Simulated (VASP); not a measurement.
NaTiO2:

```
Ti Na O
1.0
     1.50659    0.86983    5.39905
    -1.50659    0.86983    5.39905
     0.00000   -1.73966    5.39905
Ti Na O
1 1 2
Cartesian
  0.0000 0.0000 8.0986
  0.0000 0.0000 0.0000
  0.0000 0.0000 3.8257
  0.0000 0.0000 12.3714
```

The cell comes from a database or a generator and needn't be the stable form of this composition.

Base run:

- Program: VASP 6.6.1
- Functional: PBE
- Potentials or basis: VASP PAW PBE potentials, release 64 (Ti_sv_GW, Na_sv_GW, O_GW)
- Cutoff: 900 eV
- k mesh: 7 × 7 × 7
- Occupations: fermi-dirac, width 0.05 eV
- Spin: no spin polarisation

Its results: pressure 2.0 GPa; largest force 0.156 eV/Å.

Q: The run is repeated on the same cell with these changes: potentials or basis from VASP PAW PBE potentials, release 64 (Ti_sv_GW, Na_sv_GW, O_GW) to VASP PAW PBE potentials, release 64 (Ti_pv, Na_pv, O); valence electrons from 33 to 29. What comes out?

A: Pressure 2.8 GPa; largest force 0.253 eV/Å.

Caveats: an odd number of electrons without spin polarisation forces a metal; a magnetic or distorted state may lie lower.

Run times: of two timed runs behind this (PBE band structure; inputs of 4 atoms), the shorter took 9.4 min of wall time and the longer 21 min, on one MPI rank of Intel Xeon Platinum 8375C (Ice Lake). Launch command: `mpirun -np 1 vasp_std > vasp.out`. The hosts were shared with other jobs, which can slow a run.
